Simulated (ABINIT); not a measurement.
Set up this calculation in ABINIT 10.8.3 (patched build), as the native input.

| Quantity | Value |
| --- | --- |
| Task | equation of state |
| Functional | PBE |
| Dispersion | D3(BJ) |
| Potentials or basis | JTH PAW PBE v2.0 |
| Cutoff | 408 eV |
| k mesh | 8 × 8 × 8 |
| Occupations | fermi-dirac, width 0.05 eV |
| Spin | no spin polarisation |
| Fine-grid cutoff | 816.342 eV |
| Exchange and correlation inside the PAW spheres | full angular mesh (pawxcdev 0, this build's default; the released program takes 1) |

SnAs:

```
CELL_PARAMETERS angstrom
0.00000 2.84050 2.84050
2.84050 0.00000 2.84050
2.84050 2.84050 0.00000
ATOMIC_POSITIONS crystal
Sn 0.00000 0.00000 0.00000
As 0.50000 0.50000 0.50000
```

The input as run:

run.abi

```
# Datasets: one volume each
ndtset 7
getwfk -1
scalecart1 3*0.9795861087
scalecart2 3*0.9864848297
scalecart3 3*0.9932883884
scalecart4 3*1.0000000000
scalecart5 3*1.0066227096
scalecart6 3*1.0131594038
scalecart7 3*1.0196128224

# Pseudopotentials
pp_dirpath "./"
pseudos "Sn.GGA_PBE-JTH.xml, As.GGA_PBE-JTH.xml"

# Structure
acell 3*1.0 Angstrom
rprim
     0.0000000000     2.8405000000     2.8405000000
     2.8405000000     0.0000000000     2.8405000000
     2.8405000000     2.8405000000     0.0000000000
ntypat 2
znucl 50 33
natom 2
typat 1 2
xred
     0.0000000000     0.0000000000     0.0000000000
     0.5000000000     0.5000000000     0.5000000000

# Plane-wave basis
ecut 15.0
pawecutdg 30.0

# k points
kptopt 1
ngkpt 8 8 8
nshiftk 1
shiftk 0.0 0.0 0.0

# Exchange and correlation
ixc 11
vdw_xc 7

# Bands and occupations
nband 19
occopt 3
tsmear 0.00183747

# SCF cycle
nstep 100
tolvrs 1.0e-9

# Output
iomode 3
prtwf 1
prtden 0
prteig 0
prtebands 0
```

Potentials or basis: JTH PAW PBE v2.0.

The run is started by

```console
$ abinit run.abi > log 2>&1
```

Results of the run:

The equilibrium volume is 23.51 Å³/atom, the bulk modulus is 70 GPa and the pressure derivative of the bulk modulus is 4.6.

Caveat: the cutoff is too short for stress, so the log's stress isn't used; pressures at fixed basis lie under the slope of the energies.

Run time: 94 s on 1 thread of Arm Neoverse V2 (shared host), peak memory 0.14 GiB.
